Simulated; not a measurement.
Runs of the program on SiC (Moissanite). Symmetry: P6_3mc, No. 186, hexagonal system. The conventional cell has a = 3.076 Å, b = 3.076 Å, c = 5.048 Å, α = 90.00°, β = 90.00°, γ = 120.00°. Around Si (site symmetry 3m) lie 4 C at 1.87 to 1.94 Å. Around C (site symmetry 3m) lie 4 Si at 1.87 to 1.94 Å.

```tsv
level	potentials or basis	cutoff (eV)	basis error allowed	gap on the mesh (eV)	pressure (GPa)	largest force (eV/Å)
PBEsol	all-electron LAPW, scalar-relativistic	325	0.002 eV/atom	2.33	0.2	0.75
r2SCAN	all-electron LAPW, scalar-relativistic	325	0.002 eV/atom	2.86	0.2	0.77
PBEsol	all-electron PAW datasets made for the crystal	340	-	2.33	0.2	0.75
LDA	all-electron LAPW, scalar-relativistic	327	0.002 eV/atom	(a)	-4.0	(b)
PBEsol	all-electron LAPW, non-relativistic	325	0.002 eV/atom	2.33	0.4	0.75
```

Alike in all rows: task band structure; no spin polarisation; cell as given; k mesh 10 × 10 × 5; smearing fermi-dirac 0.05 eV.

Problem. Estimate the missing entries.

Solution. (a) 2.37; (b) 0.73.

Caveats: the mesh misses the band edges, which the band path finds closer together.

The runs don't all hold the same shells in valence.

Runs at the PBE level aren't shown here.

Wall times with 4 atoms in the input: LDA band structure, 14 s; r2SCAN band structure, 16 s; PBEsol band structure (3 runs), 14 to 21 s each. They ran on 2 threads of Arm Neoverse V1 or Intel Xeon Platinum 8375C (Ice Lake). This isn't a like-for-like benchmark. The hosts were shared, and the program was a development build.
